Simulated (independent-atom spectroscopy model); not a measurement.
## Zr₅Al₃: ion backscattering

Material: Zr₅Al₃, density 5.381 g/cm³ (from a DFT-relaxed cell). Simulated ion backscattering from a thin film (Rutherford cross sections with L'Ecuyer screening, mean atomic weights, no energy loss or resonances); ideal resolution, and atoms about as light as the ion give no peak.

Conditions: 2 MeV ⁴He ions, scattering angle 160°.

| energy (keV) | assignment | relative intensity | kinematic factor | cross section (b/sr) |
| --- | --- | --- | --- | --- |
| 1120 | Al | 6.1 | 0.5600 | 0.223 |
| 1687 | Zr | 100.0 | 0.8434 | 2.18 |
